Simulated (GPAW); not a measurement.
# CdO (Monteponite) (Fm-3m) in GPAW: notebook

One crystal, CdO (Monteponite), is run at these levels: GLLB-SC, PBEsol+D3(BJ); tasks: single point, dielectric tensor, energy-loss spectrum, optical spectrum by the Bethe-Salpeter equation, Fermi surface.

Everything below comes from runs of GPAW 26.7.0. Logs are shortened: lines on timing, memory, paths and dates and some standing lists are left out, and cuts for length are marked. The log counts tension as positive stress, the text compression.

## 1. The structure

It takes space group Fm-3m (No. 225, cubic). Conventional cell: a = 4.699 Å, b = 4.699 Å, c = 4.699 Å, α = 90.00°, β = 90.00°, γ = 90.00°. Around Cd (site symmetry m-3m) lie 6 O at 2.35 Å. O (site symmetry m-3m) has 6 Cd at 2.35 Å as nearest neighbours.

## 2. Single point, GLLB-SC (volume scaled by 1.04)

Contents of run.py:

```python
from ase.dft.bandgap import bandgap
from ase.io import read, write
from gpaw import GPAW, PW

atoms = read('CdO.xyz')

calc = GPAW(mode=PW(550),
            xc='GLLBSC',
            kpts={'size': (8, 8, 8), 'gamma': True},
            occupations={'name': 'fermi-dirac', 'width': 0.05},
            nbands=18,
            convergence={'density': 1e-05, 'energy': 1e-05},
            maxiter=80,
            txt='gpaw.txt')
atoms.calc = calc
energy = atoms.get_potential_energy()
calc.write('gs.gpw')
write('result.traj', atoms)
print('Fermi level:', round(calc.get_fermi_level(), 4), 'eV')
print(f'Gap: {bandgap(calc)[0]:.4f} eV, direct: {bandgap(calc, direct=True)[0]:.4f} eV')
```

Contents of CdO.xyz:

```xyz
2
Lattice="0.0000000000 2.3804180193 2.3804180193 2.3804180193 0.0000000000 2.3804180193 2.3804180193 2.3804180193 0.0000000000" Properties=species:S:1:pos:R:3 pbc="T T T"
Cd     0.0000000000      0.0000000000      0.0000000000
O      2.3804180193      2.3804180193      2.3804180193
```

Potentials or basis: the program's PAW data sets (release 1.2.1) made for this functional, pw.

Run with:

```console
OMP_NUM_THREADS=1 python run.py
```

gpaw.txt:

```text
___ ___ ___ _ _ _
 |   |   |_  | | | |
 | | | | | . | | | |
 |__ |  _|___|_____|  26.7.0
 |___|_|

Input parameters:
  convergence: {density: 1e-05,
                energy: 1e-05}
  kpts: {gamma: True,
         size: (8, 8, 8)}
  maxiter: 80
  mode: {ecut: 550.0,
         name: pw}
  nbands: 18
  occupations: {name: fermi-dirac,
                width: 0.05}
  xc: GLLBSC

System changes: positions, numbers, cell, pbc, initial_charges, initial_magmoms

Initialize ...

species:
  Cd:
    name:    Cadmium
    Z:       48.0
    valence: 12
    core:    36
    charge:  0.0  # [|e|]
    compensation charges:
      type: gauss
      rc: 0.38  # [Å]
      lmax: 2
    cutoffs:
      filter: 2.12  # [Å]
      core: 2.62  # [Å]
    projectors
    | kind |    occ | energy [eV] | rcut [Å] |
    |------|--------|-------------|----------|
    |   5s |  2.000 |      -8.047 |    1.191 |
    |   5p |  0.000 |      -3.235 |    1.228 |
    |   4d | 10.000 |     -14.478 |    1.164 |
    |    s |        |      19.165 |    1.191 |
    |    p |        |      23.976 |    1.228 |
    |    d |        |      12.733 |    1.164 |

    Using partial waves for Cd as LCAO basis

  O:
    name:    Oxygen
    Z:       8.0
    valence: 6
    core:    2
    charge:  0.0  # [|e|]
    compensation charges:
      type: gauss
      rc: 0.21  # [Å]
      lmax: 2
    cutoffs:
      filter: 1.17  # [Å]
      core: 0.83  # [Å]
    projectors
    | kind |    occ | energy [eV] | rcut [Å] |
    |------|--------|-------------|----------|
    |   2s |  2.000 |     -28.986 |    0.688 |
    |   2p |  4.000 |     -13.358 |    0.598 |
    |    s |        |      -1.774 |    0.688 |
    |    p |        |      13.853 |    0.598 |
    |    d |        |       0.000 |    0.619 |

    Using partial waves for O as LCAO basis

Reference energy: -154135.689660  # eV

Spin-paired calculation

Convergence criteria:
 Maximum [total energy] change in last 3 cyles: 1e-05 eV / valence electron
 Maximum integral of absolute [dens]ity change: 1e-05 electrons / valence electron
 Maximum integral of absolute [eigenst]ate change: 4e-08 eV^2 / valence electron
 Maximum number of scf [iter]ations: 80
 (Square brackets indicate name in SCF output, whereas a 'c' in
 the SCF output indicates the quantity has converged.)

Symmetries present (total): 48

  ( 1  0  0)  ( 1  0  0)  ( 1  0  0)  ( 1  0  0)  ( 1  0 -1)  ( 1  0 -1)
  ( 1  0 -1)  ( 1 -1  0)  ( 0  1  0)  ( 0  0  1)  ( 1  0  0)  ( 1 -1  0)
  ( 1 -1  0)  ( 1  0 -1)  ( 0  0  1)  ( 0  1  0)  ( 1 -1  0)  ( 1  0  0)

  ( 1  0 -1)  ( 1  0 -1)  ( 1 -1  0)  ( 1 -1  0)  ( 1 -1  0)  ( 1 -1  0)
  ( 0  1 -1)  ( 0  0 -1)  ( 1  0  0)  ( 1  0 -1)  ( 0 -1  1)  ( 0 -1  0)
  ( 0  0 -1)  ( 0  1 -1)  ( 1  0 -1)  ( 1  0  0)  ( 0 -1  0)  ( 0 -1  1)

  ( 0  1  0)  ( 0  1  0)  ( 0  1  0)  ( 0  1  0)  ( 0  1 -1)  ( 0  1 -1)
  ( 1  0  0)  ( 0  1 -1)  ( 0  0  1)  (-1  1  0)  ( 1  0 -1)  ( 0  1  0)
  ( 0  0  1)  (-1  1  0)  ( 1  0  0)  ( 0  1 -1)  ( 0  0 -1)  (-1  1  0)

  ( 0  1 -1)  ( 0  1 -1)  ( 0  0  1)  ( 0  0  1)  ( 0  0  1)  ( 0  0  1)
  ( 0  0 -1)  (-1  1  0)  ( 1  0  0)  ( 0  1  0)  ( 0 -1  1)  (-1  0  1)
  ( 1  0 -1)  ( 0  1  0)  ( 0  1  0)  ( 1  0  0)  (-1  0  1)  ( 0 -1  1)

  ( 0  0 -1)  ( 0  0 -1)  ( 0  0 -1)  ( 0  0 -1)  ( 0 -1  1)  ( 0 -1  1)
  ( 1  0 -1)  ( 0  1 -1)  ( 0 -1  0)  (-1  0  0)  ( 1 -1  0)  ( 0  0  1)
  ( 0  1 -1)  ( 1  0 -1)  (-1  0  0)  ( 0 -1  0)  ( 0 -1  0)  (-1  0  1)

  ( 0 -1  1)  ( 0 -1  1)  ( 0 -1  0)  ( 0 -1  0)  ( 0 -1  0)  ( 0 -1  0)
  ( 0 -1  0)  (-1  0  1)  ( 1 -1  0)  ( 0  0 -1)  ( 0 -1  1)  (-1  0  0)
  ( 1 -1  0)  ( 0  0  1)  ( 0 -1  1)  (-1  0  0)  ( 1 -1  0)  ( 0  0 -1)

  (-1  1  0)  (-1  1  0)  (-1  1  0)  (-1  1  0)  (-1  0  1)  (-1  0  1)
  ( 0  1  0)  ( 0  1 -1)  (-1  0  1)  (-1  0  0)  ( 0  0  1)  ( 0 -1  1)
  ( 0  1 -1)  ( 0  1  0)  (-1  0  0)  (-1  0  1)  ( 0 -1  1)  ( 0  0  1)

  (-1  0  1)  (-1  0  1)  (-1  0  0)  (-1  0  0)  (-1  0  0)  (-1  0  0)
  (-1  1  0)  (-1  0  0)  ( 0  0 -1)  ( 0 -1  0)  (-1  1  0)  (-1  0  1)
  (-1  0  0)  (-1  1  0)  ( 0 -1  0)  ( 0  0 -1)  (-1  0  1)  (-1  1  0)

512 k-points: 8 x 8 x 8 Monkhorst-Pack grid + [1/16,1/16,1/16]
29 k-points in the irreducible part of the Brillouin zone
       k-points in crystal coordinates                weights
   0:     0.00000000    0.00000000    0.00000000          1/512
   1:     0.12500000    0.12500000    0.00000000          6/512
   2:     0.12500000    0.12500000    0.12500000          8/512
   3:     0.25000000    0.12500000    0.12500000         12/512
   4:     0.25000000    0.25000000    0.00000000          6/512
   5:     0.25000000    0.25000000    0.12500000         24/512
   6:     0.25000000    0.25000000    0.25000000          8/512
   7:     0.37500000    0.25000000   -0.37500000         24/512
   8:     0.37500000    0.25000000    0.12500000         24/512
   9:     0.37500000    0.25000000    0.25000000         24/512
          ...
  28:     0.50000000    0.50000000    0.50000000          4/512

Wave functions: Plane wave expansion
  Cutoff energy: 550.000 eV
  Number of coefficients (min, max): 749, 817
  Pulay-stress correction: 0.000000 eV/Ang^3 (de/decut=0.000000)
  Using FFTW library
  ScaLapack parameters: grid=1x1, blocksize=None
  Wavefunction extrapolation:
    Improved wavefunction reuse through dual PAW basis

Occupation numbers: Fermi-Dirac:
  width: 0.0500  # eV

Eigensolver
   Davidson(niter=2)

Densities:
  Coarse grid: 20*20*20 grid
  Fine grid: 40*40*40 grid
  Total Charge: 0.000000

Density mixing:
  Method: separate
  Backend: msr1
  Linear mixing parameter: 0.05
  old densities: 10
  Width of damping distribution: 1.1
  Damping of long wavelength oscillations: 20

Hamiltonian:
  XC and Coulomb potentials evaluated on a 40*40*40 grid
  Using the GLLBSC Exchange-Correlation functional
  External potential:
    NoExternalPotential

XC parameters: GLLBSC functional being used consists of
  -----------------------------------------------------------------------
  | Weight | Module     | Description                                   |
  -----------------------------------------------------------------------
  |  1.000 | SCREENING  | GGA_X_PBE_SOL with 2 nearest neighbor stencil |
  |  1.000 | RESPONSE   | eps=0.0500 eV                                 |
  |  1.000 | XC         | GGA_C_PBE_SOL with 2 nearest neighbor stencil |
  -----------------------------------------------------------------------

Number of atoms: 2
Number of atomic orbitals: 13
Number of bands in calculation: 18
Number of valence electrons: 18
Bands to converge: occupied

... initialized

Initializing position-dependent things.

Density initialized from atomic densities
Creating initial wave functions:
  13 bands from LCAO basis set
  5 bands from random numbers

               O

       Cd

Atomic positions and initial magnetic moments

Positions:
   0 Cd     0.000000    0.000000    0.000000    ( 0.0000,  0.0000,  0.0000)
   1 O      2.380418    2.380418    2.380418    ( 0.0000,  0.0000,  0.0000)

Unit cell:
           periodic     x           y           z      points  spacing
  1. axis:    yes    0.000000    2.380418    2.380418    20     0.1374
  2. axis:    yes    2.380418    0.000000    2.380418    20     0.1374
  3. axis:    yes    2.380418    2.380418    0.000000    20     0.1374

  Lengths:   3.366419   3.366419   3.366419
  Angles:   60.000000  60.000000  60.000000

Effective grid spacing dv^(1/3) = 0.1500

iter:   1   -12.247358
iter:   2   -10.905680   -1.23  -0.94
iter:   3    -8.357558   -1.32  -0.96
iter:   4    -8.310792   -2.20  -1.42
iter:   5    -9.464548   -1.39  -1.51
iter:   6    -8.229480   -1.77  -1.43
iter:   7    -8.250973   -3.31  -2.16
iter:   8    -8.346847   -3.63  -2.20
iter:   9    -8.296994   -4.54  -2.72
iter:  10    -8.305962   -4.88  -2.72
iter:  11    -8.315653   -5.05  -3.06
iter:  12    -8.316413   -6.35  -3.85
iter:  13    -8.316376   -8.23c -4.43
iter:  14    -8.316469c  -8.69c -4.94
iter:  15    -8.316360c  -9.91c -4.90
iter:  16    -8.316327c -10.56c -5.42c

Converged after 16 iterations.

Dipole moment: (0.000000, 0.000000, 0.000000) |e|*Ang

Energy contributions relative to reference atoms: (reference = -154135.689660)

Kinetic:        +45.979270
Potential:      -40.703072
External:        +0.000000
XC:             -13.809337
Entropy (-ST):   -0.000461
Local:           +0.217042
SIC:             +0.000000
--------------------------
Free energy:     -8.316557
Extrapolated:    -8.316327

GLLBSC response reference energy: 3.25145 eV (from HOMO)

Showing only first 2 kpts
 Kpt  Band  Eigenvalues  Occupancy
  0     7      2.14412    2.00000
  0     8      2.14412    2.00000
  0     9      3.51526    0.56747
  0    10     19.17803    0.00000

  1     7      2.07773    2.00000
  1     8      2.07777    2.00000
  1     9      5.07105    0.00000
  1    10     17.76023    0.00000

Fermi level: 3.46896

Gap: 0.264 eV
Transition (v -> c):
  (s=0, k=28, n=8, [0.50, 0.50, 0.50]) -> (s=0, k=0, n=9, [0.00, 0.00, 0.00])
Direct/indirect transitions are different
Direct gap: 1.371 eV
Transition at: (s=0, k=0, n=8, [0.00, 0.00, 0.00])
Writing to gs.gpw (mode='')
```

Run time: 11 s. Hardware: 1 thread of Arm Neoverse V2, shared host; peak memory 0.15 GiB.

These settings aren't checked as converged: the numbers below hold their error.

What came out:

* Band gap on the k mesh, Kohn-Sham part alone: 0.26 eV, indirect (least direct gap 1.37 eV)

Caveat: a model potential gives levels but no total energy.

## 3. Dielectric tensor, GLLB-SC (volume scaled by 1.04)

Contents of run.py:

```python
import numpy as np
from ase.dft.bandgap import bandgap
from ase.io import read, write
from gpaw import GPAW, PW
from gpaw.response.df import DielectricFunction

atoms = read('CdO.xyz')

calc = GPAW(mode=PW(550),
            xc='GLLBSC',
            kpts={'size': (8, 8, 8), 'gamma': True},
            occupations={'name': 'fermi-dirac', 'width': 0.001},
            nbands=18,
            convergence={'density': 1e-06},
            maxiter=150,
            txt='gpaw.txt')
atoms.calc = calc
energy = atoms.get_potential_energy()
calc.write('gs.gpw')
write('result.traj', atoms)
print('Fermi level:', round(calc.get_fermi_level(), 4), 'eV')
print(f'Gap: {bandgap(calc)[0]:.4f} eV, direct: {bandgap(calc, direct=True)[0]:.4f} eV')

for size in [(17, 17, 17), (24, 24, 24)]:
    name = 'x'.join(str(n) for n in size)
    dense = calc.fixed_density(kpts={'size': size, 'gamma': True},
                               nbands=31, convergence={'bands': 25},
                               update_fermi_level=True, txt=f'dense-{name}.txt')
    dense.write(f'{name}.gpw', mode='all')
    df = DielectricFunction(f'{name}.gpw', frequencies=np.array([0.0]), hilbert=False, eta=0.001,
                            ecut=80, nbands=25, intraband=False, txt=f'df-{name}.txt')
    for xc in ['RPA', 'Bootstrap', 'LR0.2']:
        for direction in ['x', 'y', 'z', [0, 1, 1], [1, 0, 1], [1, 1, 0]]:
            e0, e = df.get_macroscopic_dielectric_constant(xc=xc, direction=direction)
            print(f'{name} {xc} {direction}: {e0:.4f} without, {e:.4f} with local fields')
```

CdO.xyz is that of step 2.

Potentials or basis: the program's PAW data sets (release 1.2.1) made for this functional, pw.

Run with:

```console
OMP_NUM_THREADS=1 python run.py
```

gpaw.txt:

```text
___ ___ ___ _ _ _
 |   |   |_  | | | |
 | | | | | . | | | |
 |__ |  _|___|_____|  26.7.0
 |___|_|

Input parameters:
  convergence: {density: 1e-06}
  kpts: {gamma: True,
         size: (8, 8, 8)}
  maxiter: 150
  mode: {ecut: 550.0,
         name: pw}
  nbands: 18
  occupations: {name: fermi-dirac,
                width: 0.001}
  xc: GLLBSC

System changes: positions, numbers, cell, pbc, initial_charges, initial_magmoms

Initialize ...

species:
  Cd:
    name:    Cadmium
    Z:       48.0
    valence: 12
    core:    36
    charge:  0.0  # [|e|]
    compensation charges:
      type: gauss
      rc: 0.38  # [Å]
      lmax: 2
    cutoffs:
      filter: 2.12  # [Å]
      core: 2.62  # [Å]
    projectors
    | kind |    occ | energy [eV] | rcut [Å] |
    |------|--------|-------------|----------|
    |   5s |  2.000 |      -8.047 |    1.191 |
    |   5p |  0.000 |      -3.235 |    1.228 |
    |   4d | 10.000 |     -14.478 |    1.164 |
    |    s |        |      19.165 |    1.191 |
    |    p |        |      23.976 |    1.228 |
    |    d |        |      12.733 |    1.164 |

    Using partial waves for Cd as LCAO basis

  O:
    name:    Oxygen
    Z:       8.0
    valence: 6
    core:    2
    charge:  0.0  # [|e|]
    compensation charges:
      type: gauss
      rc: 0.21  # [Å]
      lmax: 2
    cutoffs:
      filter: 1.17  # [Å]
      core: 0.83  # [Å]
    projectors
    | kind |    occ | energy [eV] | rcut [Å] |
    |------|--------|-------------|----------|
    |   2s |  2.000 |     -28.986 |    0.688 |
    |   2p |  4.000 |     -13.358 |    0.598 |
    |    s |        |      -1.774 |    0.688 |
[... 109 lines left out ...]

Number of atoms: 2
Number of atomic orbitals: 13
Number of bands in calculation: 18
Number of valence electrons: 18
Bands to converge: occupied

... initialized

Initializing position-dependent things.

Density initialized from atomic densities
Creating initial wave functions:
  13 bands from LCAO basis set
  5 bands from random numbers

               O

       Cd

Atomic positions and initial magnetic moments

Positions:
   0 Cd     0.000000    0.000000    0.000000    ( 0.0000,  0.0000,  0.0000)
   1 O      2.380418    2.380418    2.380418    ( 0.0000,  0.0000,  0.0000)

Unit cell:
           periodic     x           y           z      points  spacing
  1. axis:    yes    0.000000    2.380418    2.380418    20     0.1374
  2. axis:    yes    2.380418    0.000000    2.380418    20     0.1374
  3. axis:    yes    2.380418    2.380418    0.000000    20     0.1374

  Lengths:   3.366419   3.366419   3.366419
  Angles:   60.000000  60.000000  60.000000

Effective grid spacing dv^(1/3) = 0.1500

iter:   1   -12.247358
iter:   2   -10.905680   -1.23  -0.94
iter:   3    -8.357671   -1.32  -0.96
iter:   4    -8.309849   -2.20  -1.42
iter:   5    -9.464466   -1.39  -1.51
iter:   6    -8.230758   -1.75  -1.43
iter:   7    -8.248922   -3.30  -2.15
iter:   8    -8.343499   -3.63  -2.20
iter:   9    -8.295180   -4.57  -2.75
iter:  10    -8.304629   -4.88  -2.72
iter:  11    -8.314125   -5.04  -3.07
iter:  12    -8.315041   -6.33  -3.84
iter:  13    -8.315090c  -8.17c -4.44
iter:  14    -8.315189c  -8.76c -5.01
iter:  15    -8.315084c  -9.95c -4.92
iter:  16    -8.315048c -10.59c -5.40
iter:  17    -8.315054c -10.70c -5.84
iter:  18    -8.315053c -12.23c -6.75c

Converged after 18 iterations.

Dipole moment: (0.000000, 0.000000, 0.000000) |e|*Ang

Energy contributions relative to reference atoms: (reference = -154135.689660)

Kinetic:        +46.002385
Potential:      -40.719003
External:        +0.000000
XC:             -13.815413
Entropy (-ST):   -0.000000
Local:           +0.216979
SIC:             +0.000000
--------------------------
Free energy:     -8.315053
Extrapolated:    -8.315053

GLLBSC response reference energy: 3.25348 eV (from HOMO)

Showing only first 2 kpts
 Kpt  Band  Eigenvalues  Occupancy
  0     7      2.14618    2.00000
  0     8      2.14618    2.00000
  0     9      3.51679    0.00000
  0    10     19.17999    0.00000

  1     7      2.07976    2.00000
  1     8      2.07980    2.00000
  1     9      5.07284    0.00000
  1    10     17.76187    0.00000

Fermi level: 3.49424

Gap: 0.263 eV
Transition (v -> c):
  (s=0, k=28, n=8, [0.50, 0.50, 0.50]) -> (s=0, k=0, n=9, [0.00, 0.00, 0.00])
Direct/indirect transitions are different
Direct gap: 1.371 eV
Transition at: (s=0, k=0, n=8, [0.00, 0.00, 0.00])
Writing to gs.gpw (mode='')
```

Run time: 3.7 min. Hardware: 1 thread of Arm Neoverse V2, shared host; peak memory 0.62 GiB.

Results:

| Item | Value |
| --- | --- |
| Band gap on the k mesh, Kohn-Sham part alone | 0.26 eV, indirect (least direct gap 1.37 eV) |
| Electronic dielectric tensor (diagonal) | 5.10 |

Electronic dielectric tensor:
```
5.10 0.00 0.00
0.00 5.10 0.00
0.00 0.00 5.10
```

Caveat: the gap is small at this level, which inflates the dielectric constant; a model potential gives levels but no total energy; the long-wavelength limit can be off by several per cent where d states take part; response on these states lacks terms of the Hamiltonian. A k mesh can miss the band edges.

[end of part 1 of 3]
